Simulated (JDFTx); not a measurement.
# TiSe2 (P-3m1) in JDFTx: reference runs

Aim: a first look at TiSe2 with PBEsol, on the cell as given.

The COD entry that gives the cell may itself be a prediction, so a difference from it is no test against experiment.

Program: JDFTx 1.7.0 (patched build). These are calculated values, not measurements. Logs are shortened: lines on timing, memory, paths and dates and some standing lists are left out, and cuts for length are marked. The log counts tension as positive stress, the text compression.

**1. The crystal as given**

The structure is trigonal, space group P-3m1 (No. 164). Conventional cell: a = 3.536 Å, b = 3.536 Å, c = 6.004 Å, α = 90.00°, β = 90.00°, γ = 120.00°. Se (site symmetry 3m) is surrounded by 3 Ti at 2.55 Å. Ti (site symmetry -3m) is surrounded by 6 Se at 2.55 Å.

**2. Single point, PBEsol**

Input file TiSe2.in:

```
lattice \
    6.6820715767    -3.3410357883     0.0000000000 \
    0.0000000000     5.7868437353     0.0000000000 \
    0.0000000000     0.0000000000    11.3459156523
coords-type Lattice
ion Se     0.6666666667     0.3333333333     0.7448000000 1
ion Se     0.3333333333     0.6666666667     0.2552000000 1
ion Ti     0.0000000000     0.0000000000     0.0000000000 1

ion-species pseudo/Se.upf
ion-species pseudo/Ti.upf
elec-cutoff 43 344
elec-ex-corr gga-PBEsol
kpoint-folding 9 9 5
elec-smearing Fermi 0.0018374661
elec-n-bands 30
electronic-SCF nIterations 100 energyDiffThreshold 1e-09
electronic-minimize nIterations 30 energyDiffThreshold 1e-7
converge-empty-states yes
forces-output-coords Cartesian

dump-name run.$VAR
dump End Ecomponents EigStats BandEigs Kpoints Forces Stress
```

Potentials or basis: PseudoDojo-SR-PBEsol-0.4.1-standard with smoothed tails.

The run is started by

```sh
$ jdftx -c 1 -i TiSe2.in -o TiSe2.out
```

Standard output:

```text
*************** JDFTx 1.7.0 (patched build) ***************

Input parsed successfully to the following command list (including defaults):
[... the input with its defaults ...]

---------- Setting up symmetries ----------

Found 24 point-group symmetries of the bravais lattice
Found 12 space-group symmetries with basis
Applied RMS atom displacement 3.14996e-10 bohrs to make symmetries exact.

---------- Initializing the Grid ----------
R =
[      6.68207     -3.34104            0  ]
[            0      5.78684            0  ]
[            0            0      11.3459  ]
unit cell volume = 438.725
G =
[   0.940305   0.542885         -0  ]
[          0    1.08577          0  ]
[          0         -0   0.553784  ]
Minimum fftbox size, Smin = [  56  56  96  ]
Chosen fftbox size, S = [  56  56  96  ]

---------- Initializing tighter grid for wavefunction operations ----------
R =
[      6.68207     -3.34104            0  ]
[            0      5.78684            0  ]
[            0            0      11.3459  ]
unit cell volume = 438.725
G =
[   0.940305   0.542885         -0  ]
[          0    1.08577          0  ]
[          0         -0   0.553784  ]
Minimum fftbox size, Smin = [  40  40  68  ]
Chosen fftbox size, S = [  40  40  70  ]

---------- Exchange Correlation functional ----------
Initalized PBEsol GGA exchange.
Initalized PBEsol GGA correlation.

---------- Setting up pseudopotentials ----------
Width of ionic core gaussian charges (only for fluid interactions / plotting) set to 0

Reading pseudopotential file 'pseudo/Se.upf':
  'Se' pseudopotential, 'PBESOL' functional
  Generated using ONCVPSP code by D. R. Hamann
  16 valence electrons, 3 orbitals, 6 projectors, 1001 radial grid points, with lMax = 2
    3D    l: 2   occupation: 10.0   eigenvalue: -1.952113
    4S    l: 0   occupation:  2.0   eigenvalue: -0.635470
    4P    l: 1   occupation:  4.0   eigenvalue: -0.239251
  Core radius for overlap checks: 1.83 bohrs.

Reading pseudopotential file 'pseudo/Ti.upf':
  'Ti' pseudopotential, 'PBESOL' functional
  Generated using ONCVPSP code by D. R. Hamann
  12 valence electrons, 4 orbitals, 6 projectors, 1001 radial grid points, with lMax = 2
    3S    l: 0   occupation:  2.0   eigenvalue: -2.295026
    3P    l: 1   occupation:  6.0   eigenvalue: -1.424955
    3D    l: 2   occupation:  2.0   eigenvalue: -0.157121
    4S    l: 0   occupation:  2.0   eigenvalue: -0.164537
  Core radius for overlap checks: 1.61 bohrs.

Initialized 2 species with 3 total atoms.

Folded 1 k-points by 9x9x5 to 405 k-points.

---------- Setting up k-points, bands, fillings ----------
Reduced to 50 k-points under symmetry.
Computing the number of bands and number of electrons
Calculating initial fillings.
nElectrons:  44.000000   nBands: 30   nStates: 50

----- Setting up reduced wavefunction bases (one per k-point) -----
average nbasis = 5908.205 , ideal nbasis = 5908.661

---------- Setting up ewald sum ----------
Optimum gaussian width for ewald sums = 2.524182 bohr.
Real space sum over 1521 unit cells with max indices [  6  6  4  ]
Reciprocal space sum over 2057 terms with max indices [  5  5  8  ]

---------- Allocating electronic variables ----------
Initializing wave functions:  linear combination of atomic orbitals
Note: number of bands (30) exceeds available atomic orbitals (28)
Se pseudo-atom occupations:   s ( 2 )  p ( 4 )  d ( 10 )
Ti pseudo-atom occupations:   s ( 2 2 )  p ( 6 )  d ( 2 )
	FillingsUpdate:  mu: +0.294141782  nElectrons: 44.000000
LCAOMinimize: Iter:   0  F: -281.0354044310433892  |grad|_K:  4.892e-03  alpha:  1.000e+00
	FillingsUpdate:  mu: +0.326675160  nElectrons: 44.000000
LCAOMinimize: Iter:   1  F: -281.0861598139948683  |grad|_K:  2.819e-03  alpha:  5.618e-02  linmin: -2.817e-01  cgtest:  9.103e-01
LCAOMinimize: Encountered beta<0, resetting CG.
[... 12 lines of inner loops ...]
LCAOMinimize: Iter:   6  F: -281.1064395745740967  |grad|_K:  8.886e-06  alpha:  1.816e-01  linmin: -1.639e-04  cgtest:  1.037e-03
	FillingsUpdate:  mu: +0.383594291  nElectrons: 44.000000
LCAOMinimize: Iter:   7  F: -281.1064403692510609  |grad|_K:  8.648e-07  alpha:  4.468e-01  linmin: -1.698e-03  cgtest:  4.528e-03
LCAOMinimize: Converged (|Delta F|<1.000000e-06 for 2 iters).

-------- Electronic minimization -----------
Will mix electronic density at each iteration.
	FillingsUpdate:  mu: +0.383594291  nElectrons: 44.000000
	FillingsUpdate:  mu: +0.372066294  nElectrons: 44.000000
SCF: Cycle:  0   F: -281.141646454654790   dF: -3.521e-02   |Residual|: 1.327e-01   |deigs|: 7.659e-02
	FillingsUpdate:  mu: +0.368225851  nElectrons: 44.000000
SCF: Cycle:  1   F: -281.200917526828391   dF: -5.927e-02   |Residual|: 6.546e-02   |deigs|: 1.447e-02
	FillingsUpdate:  mu: +0.359276513  nElectrons: 44.000000
SCF: Cycle:  2   F: -281.201086386283919   dF: -1.689e-04   |Residual|: 4.818e-02   |deigs|: 1.056e-02
	FillingsUpdate:  mu: +0.364960483  nElectrons: 44.000000
SCF: Cycle:  3   F: -281.210489816974700   dF: -9.403e-03   |Residual|: 1.558e-02   |deigs|: 5.806e-03
	FillingsUpdate:  mu: +0.364999395  nElectrons: 44.000000
SCF: Cycle:  4   F: -281.210586194074324   dF: -9.638e-05   |Residual|: 4.263e-03   |deigs|: 1.683e-03
	FillingsUpdate:  mu: +0.365128452  nElectrons: 44.000000
SCF: Cycle:  5   F: -281.210648779459177   dF: -6.259e-05   |Residual|: 2.051e-03   |deigs|: 1.915e-04
	FillingsUpdate:  mu: +0.365392077  nElectrons: 44.000000
SCF: Cycle:  6   F: -281.210650851977107   dF: -2.073e-06   |Residual|: 4.514e-04   |deigs|: 3.820e-04
	FillingsUpdate:  mu: +0.365420249  nElectrons: 44.000000
SCF: Cycle:  7   F: -281.210651307588932   dF: -4.556e-07   |Residual|: 2.631e-04   |deigs|: 3.133e-05
	FillingsUpdate:  mu: +0.365406456  nElectrons: 44.000000
SCF: Cycle:  8   F: -281.210651439629146   dF: -1.320e-07   |Residual|: 6.131e-05   |deigs|: 3.984e-05
	FillingsUpdate:  mu: +0.365410397  nElectrons: 44.000000
SCF: Cycle:  9   F: -281.210651473789255   dF: -3.416e-08   |Residual|: 3.258e-05   |deigs|: 1.600e-05
	FillingsUpdate:  mu: +0.365410377  nElectrons: 44.000000
SCF: Cycle: 10   F: -281.210651490802832   dF: -1.701e-08   |Residual|: 1.932e-05   |deigs|: 2.486e-05
	FillingsUpdate:  mu: +0.365411679  nElectrons: 44.000000
SCF: Cycle: 11   F: -281.210651496328921   dF: -5.526e-09   |Residual|: 1.276e-05   |deigs|: 1.662e-05
	FillingsUpdate:  mu: +0.365410940  nElectrons: 44.000000
SCF: Cycle: 12   F: -281.210651499590938   dF: -3.262e-09   |Residual|: 3.793e-06   |deigs|: 1.604e-05
	FillingsUpdate:  mu: +0.365410863  nElectrons: 44.000000
SCF: Cycle: 13   F: -281.210651500429321   dF: -8.384e-10   |Residual|: 2.986e-06   |deigs|: 8.647e-06
	FillingsUpdate:  mu: +0.365410723  nElectrons: 44.000000
SCF: Cycle: 14   F: -281.210651501114626   dF: -6.853e-10   |Residual|: 1.269e-06   |deigs|: 2.193e-05
SCF: Converged (|Delta E|<1.000000e-09 for 2 iters).

Setting wave functions to eigenvectors of Hamiltonian
Converging empty states (this may take a while):
EmptyStates: None of the convergence criteria satisfied.
|deigs|: 1.212e-04

# Stress tensor in Cartesian coordinates [Eh/a0^3]:
[  9.45904e-05            0            0  ]
[            0  9.45904e-05            0  ]
[            0            0  5.00702e-05  ]

# Ionic positions in lattice coordinates:
ion Se   0.666666666666667   0.333333333333333   0.744800000000000 1
ion Se   0.333333333333333   0.666666666666667   0.255200000000000 1
ion Ti   0.000000000000000  -0.000000000000000   0.000000000000000 1

# Forces in Cartesian coordinates:
force Se   0.000000000000000   0.000000000000000   0.001893148491381 1
force Se   0.000000000000000   0.000000000000000  -0.001893148491383 1
force Ti   0.000000000000000   0.000000000000000   0.000000000000000 1

# Energy components:
   Eewald =     -169.1441507157262265
       EH =       86.0313629573326466
     Eloc =     -237.4270288798675210
      Enl =     -104.5014052687446338
      Exc =      -56.5833636810969907
 Exc_core =       20.4344790369968052
       KE =      179.9796876562526222
-------------------------------------
     Etot =     -281.2104188948533192
       TS =        0.0002326062612806
-------------------------------------
        F =     -281.2106515011146257

IonicMinimize: Iter:   0  F: -281.210651501114626  |grad|_K:  8.924e-04
IonicMinimize: None of the convergence criteria satisfied after 0 iterations.

#--- Lowdin population analysis ---
# oxidation-state Se -0.264 -0.264
# oxidation-state Ti +0.680

Dumping 'run.eigStats' ...
	eMin: -1.741869 at state 2 ( [ +0.000000 +0.000000 +0.400000 ] spin 0 )
	HOMO: +0.364244 at state 21 ( [ +0.000000 +0.444444 -0.400000 ] spin 0 )
	mu  : +0.365410
	LUMO: +0.366267 at state 19 ( [ +0.000000 +0.444444 +0.200000 ] spin 0 )
	eMax: +0.709989 at state 0 ( [ +0.000000 +0.000000 +0.000000 ] spin 0 )
	HOMO-LUMO gap: +0.002023
	Optical gap  : +0.014040 at state 3 ( [ +0.000000 +0.111111 +0.000000 ] spin 0 )
WARNING: the last solve of the electrons (or of bands or displaced states from it) ended unconverged.
Done!
```

Run time: 7.3 min. Hardware: 1 thread of Intel Xeon Platinum 8259CL at 2.50GHz (Skylake/Cascade Lake), shared host; peak memory 0.44 GiB.

Results:

```
Free energy            : -7652.1317 eV
Pressure               : -2.3 GPa
Largest force          : 0.097 eV/Å
Band gap on the k mesh : none (metal or under the smearing width)
Loewdin charges        : Se -0.26; Ti +0.68 e
```

Forces on the atoms (eV/Å):
```
Se   0.000  0.000  0.097
Se   0.000  0.000 -0.097
Ti   0.000  0.000  0.000
```

Caveat: the atomic charges don't sum to the cell's charge; the empty levels aren't tightly converged; this functional lacks dispersion, which binds the layers, so the pressure and a relaxed spacing across them are unreliable.
